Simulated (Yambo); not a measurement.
## ScF3 in Yambo: convergence with bands in self energy

Crystal: ScF3.

```xyz
4
Lattice="4.0125 0.0000 0.0000 0.0000 4.0125 0.0000 0.0000 0.0000 4.0125" Properties=species:S:1:pos:R:3 pbc="T T T"
Sc    0.0000    0.0000    0.0000
F     0.0000    0.0000    2.0062
F     0.0000    2.0062    0.0000
F     2.0062    0.0000    0.0000
```

```yaml
Program: Yambo 5.3.0
Task: G0W0 quasiparticle levels
Functional: PBE
Potentials_or_basis: PseudoDojo 0.4.1 SR PBE standard
Cutoff: 1143 eV
Density_cutoff: 4572 eV
k_mesh: 4 × 4 × 4
Occupations: fixed
Spin: no spin polarisation
k_mesh_of_the_self-consistent_run: 8 × 8 × 8
Random_integration_of_the_Coulomb_term: yes
Direction_of_the_field_or_of_q_to_0: x + y + z
Broadening: 0.1 eV
States_corrected: Γ and the k points of the band edges
Frequency_dependence_of_W: plasmon pole
Terminator_of_the_band_sum_in_the_self-energy: none
Quasiparticle_equation: linearised (Newton)
Imaginary_frequency_of_the_plasmon-pole_fit: 27.2114 eV
Bands_in_the_response: 216
Bands_in_the_self-energy: 36
Cutoff_of_the_response_matrix: 15 Ry
Cutoff_of_exchange_and_Vxc: 84 Ry
Bands_corrected_first_last: "[15, 17]"
```

These are the settings of the first run; the series varies bands in self energy, with any setting tied to it.

The values tried are 36, 56, 96, 216, loosest first. From which on does the quasiparticle gap at the points computed stay within 0.05 eV of the tightest run that finished?

From 96 on.

```
bands in self energy  quasiparticle gap at the points computed (eV)
                  36                                         11.419
                  56                                         11.379
                  96                                         11.339
                 216                                         11.306
```

The tightest run that finished is the yardstick and may itself not be fully converged.

Caveat, for the tightest run too: this version prints the column dSc/dw multiplied by 27.2.

Time and hardware: 4 timed runs behind this (inputs of 4 atoms) took 89 s to 24 min of wall time each, on one thread of Arm Neoverse V2. The hosts were shared with other jobs. The ground-state runs before Yambo's aren't counted.
